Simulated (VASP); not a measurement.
Wanted: the native input for a VASP 6.6.1 run.

| Quantity | Value |
| --- | --- |
| Task | single point |
| Functional | r2SCAN |
| Potentials or basis | VASP PAW PBE potentials, release 64 (Mn_pv) |
| Cutoff | 520 eV |
| k mesh | 21 × 21 × 10 |
| Occupations | gaussian, width 0.1 eV |
| Spin | no spin polarisation |
| Dipole correction | no |
| Further INCAR settings | ALGO = Normal; EDIFF = 1e-06; NBANDS = 20 |

The system is Mn.

```
Mn
1.0
     2.45500    0.00000    0.00000
    -1.22750    2.12609    0.00000
     0.00000    0.00000    3.98925
Mn
2
Direct
  0.66667 0.33333 0.75000
  0.33333 0.66667 0.25000
```

This isn't the form of Mn at room conditions, which is a 58-atom cubic cell.

The input as run:

POSCAR

```
Mn
1.0
    2.4549983154      0.0000000000      0.0000000000
   -1.2274991577      2.1260909074      0.0000000000
    0.0000000000      0.0000000000      3.9892465849
Mn
2
Direct
    0.6666666667      0.3333333333      0.7500000000
    0.3333333333      0.6666666667      0.2500000000
```

INCAR.step1

```
SYSTEM = Mn
PREC = Accurate
ENCUT = 520
ISMEAR = 0
SIGMA = 0.1
LREAL = .FALSE.
LASPH = .TRUE.
NELM = 100
NBANDS = 20
GGA = PE
ALGO = Normal
EDIFF = 1E-4
LWAVE = .TRUE.
LCHARG = .FALSE.
```

INCAR.step2

```
SYSTEM = Mn
PREC = Accurate
ENCUT = 520
EDIFF = 1E-6
ISMEAR = 0
SIGMA = 0.1
LREAL = .FALSE.
LASPH = .TRUE.
NELM = 100
ALGO = Normal
ISIF = 2
LWAVE = .FALSE.
LCHARG = .FALSE.
METAGGA = R2SCAN
LMIXTAU = .TRUE.
NBANDS = 20
ISTART = 1
```

KPOINTS

```
regular mesh
0
G
  21 21 10
  0 0 0
```

Potentials or basis: VASP PAW PBE potentials, release 64 (Mn_pv).

The run is started by

```sh
$ cat potpaw_PBE.64/Mn_pv/POTCAR > POTCAR
$ cp INCAR.step1 INCAR
$ mpirun -np 1 vasp_std > vasp.out
$ cp INCAR.step2 INCAR
$ mpirun -np 1 vasp_std > vasp.out
```

It gave:

- Pressure: 0.3 GPa
- Band gap on the k mesh: none (metal or under the smearing width)

Caveat: the PAW data sets were made with another functional, which shifts forces and pressure a little; the run has no spin polarisation.

It took 5 min on 1 thread of AMD EPYC 7R13 Processor (Zen 3) (shared host), peak memory 0.18 GiB.
